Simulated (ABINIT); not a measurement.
A run of ABINIT 10.8.3 (patched build):

File run.abi:

```
# Datasets: ground state, then fixed potential
ndtset 2

# Pseudopotentials
pp_dirpath "./"
pseudos "Cd.GGA_PBE-JTH.xml, Se.GGA_PBE-JTH.xml"

# Structure
acell 3*1.0
rprim
     0.0000000000     5.8019716937     5.8019716937
     5.8019716937     0.0000000000     5.8019716937
     5.8019716937     5.8019716937     0.0000000000
ntypat 2
znucl 48 34
natom 2
typat 1 2
xred
     0.0000000000     0.0000000000     0.0000000000
     0.2500000000     0.2500000000     0.2500000000

# Plane-wave basis
ecut 26.0
pawecutdg 48.0

# Exchange and correlation
ixc -497498
usekden 1
pawxcdev 0

# Bands and occupations
occopt 3
tsmear 0.05 eV

# SCF cycle
nstep 100

# Output
iomode 3
prtwf 0
prteig 0
prtebands 0
enunit 1
prtden1 1
prtkden1 1

# Dataset 1
kptopt1 1
ngkpt1 5 5 5
nshiftk1 1
shiftk1 0.0 0.0 0.0
nband1 13
tolvrs1 1.0e-7

# Dataset 2: bands along G-X-W-K-G-L-U-W-L-K
iscf2 -2
getden2 1
getkden2 1
nband2 19
nbdbuf2 4
tolwfr2 1.0e-11
kptopt2 -9
ndivsm2 5
prteig2 1
prtvol2 -3
kptbounds2
     0.0000000000     0.0000000000     0.0000000000
     0.5000000000     0.0000000000     0.5000000000
     0.5000000000     0.2500000000     0.7500000000
     0.3750000000     0.3750000000     0.7500000000
     0.0000000000     0.0000000000     0.0000000000
     0.5000000000     0.5000000000     0.5000000000
     0.6250000000     0.2500000000     0.6250000000
     0.5000000000     0.2500000000     0.7500000000
     0.5000000000     0.5000000000     0.5000000000
     0.3750000000     0.3750000000     0.7500000000
```

Potentials or basis: JTH PAW PBE v2.0.

Command:

```sh
$ mpirun --bind-to none -np 4 abinit run.abi > log 2>&1
```

Hardware: 4 MPI ranks on Arm Neoverse V1, with other jobs on the host.

Question: Estimate the wall time of this run.

Answer: Wall time 2.6 min on 4 MPI ranks on Arm Neoverse V1, with other jobs on the host, peak memory 0.68 GiB a rank. Counts: scf iterations 16, mpi ranks 4, k points 10, bands 13, plane waves 2501.
